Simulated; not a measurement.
## Ge2Mo: the effect of functional

Crystal: Ge2Mo.

```
CELL_PARAMETERS angstrom
-1.66010 1.66010 4.09319
1.66010 -1.66010 4.09319
1.66010 1.66010 -4.09319
ATOMIC_POSITIONS crystal
Mo 0.00000 0.00000 0.00000
Ge 0.33833 0.33833 0.00000
Ge 0.66167 0.66167 0.00000
```

The cell comes from a database or a generator and needn't be the stable form of this composition.

Alike in all runs:

- Program: an electronic-structure code
- Potentials or basis: built-in PAW
- k mesh: 6 × 6 × 6
- Occupations: fermi-dirac, width 0.05 eV
- Spin: no spin polarisation

```csv
functional,cutoff,pressure (GPa)
LDA,420 eV (not typed: the program's choice for these potentials),-5.9
PBEsol,420 eV (not typed: the program's choice for these potentials),-2.3
r2SCAN,500 eV (not typed: the program's choice for these potentials),?
HSE06,420 eV (not typed: the program's choice for these potentials),-2.6
PBE0,420 eV (not typed: the program's choice for these potentials),-3.1
r2SCAN0,500 eV (not typed: the program's choice for these potentials),-5.1
```

**Question.** What does the run with functional r2SCAN give?

**Answer.** Pressure 0.0 GPa.

Caveats: all runs use coarse meshes; the PAW data sets come from PBE, with cores solved anew for the run's functional, which leaves a small shift of forces and pressure; the thresholds are loose for stress (some runs).

Wall times with 3 atoms in the input: PBEsol band structure, 3 s; LDA band structure, 4.2 s; r2SCAN band structure, 6.2 s; PBE0 single point, 61 s; r2SCAN0 single point, 2.5 min; HSE06 band structure, 11 min. They ran on 2 threads of Arm Neoverse V1. The times give a sense of scale, and aren't a controlled comparison. The hosts were shared, so the times are rough. The program was a development build.
